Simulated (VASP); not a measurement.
Runs of VASP 6.6.1 on RuN. Symmetry: F-43m, No. 216, cubic system. The conventional cell has a = 4.498 Å, b = 4.498 Å, c = 4.498 Å, α = 90.00°, β = 90.00°, γ = 90.00°. Ru (site symmetry -43m) has 4 N at 1.95 Å as nearest neighbours. N (site symmetry -43m) has 4 Ru at 1.95 Å as nearest neighbours. The cell comes from a database or a generator and needn't be the stable form of this composition.

```tsv
task	cell	k mesh	cutoff (eV)	gap on the mesh (eV)	pressure (GPa)	relaxed volume (Å³/atom)
single point	F-43m, 11.38 Å³/atom	8 × 8 × 8	520	none	0.1	-
relaxation of cell and atoms	relaxed	8 × 8 × 8	600	none	-0.3	11.39
single point	F-43m, 11.38 Å³/atom	16 × 16 × 16	520	none	0.2	-
relaxation of cell and atoms	relaxed	16 × 16 × 16	600	none	0.0	(a)
```

Alike in all rows: level PBEsol; potentials or basis VASP PAW PBE potentials, release 64 (Ru_pv, N); no spin polarisation; smearing gaussian 0.1 eV.

Q: Estimate the missing entries.

A: (a) 11.38.

Caveats: the PAW data sets were made with another functional, which shifts forces and pressure a little.

A k mesh can miss the band edges, and the runs leave out spin-orbit coupling on Ru.

A gap of «none» marks a metal or a gap under the smearing width.

Wall time of the runs with 2 atoms in the input: PBEsol single point (2 runs), 3.7 to 12 s each; PBEsol cell relaxation (2 runs), 14 to 38 s each. They ran on one MPI rank of Intel Xeon 6975P-C (Granite Rapids). Launch command: `mpirun -np 1 vasp_std > vasp.out`. The times give a sense of scale, and aren't a controlled comparison. The hosts were shared with other jobs.
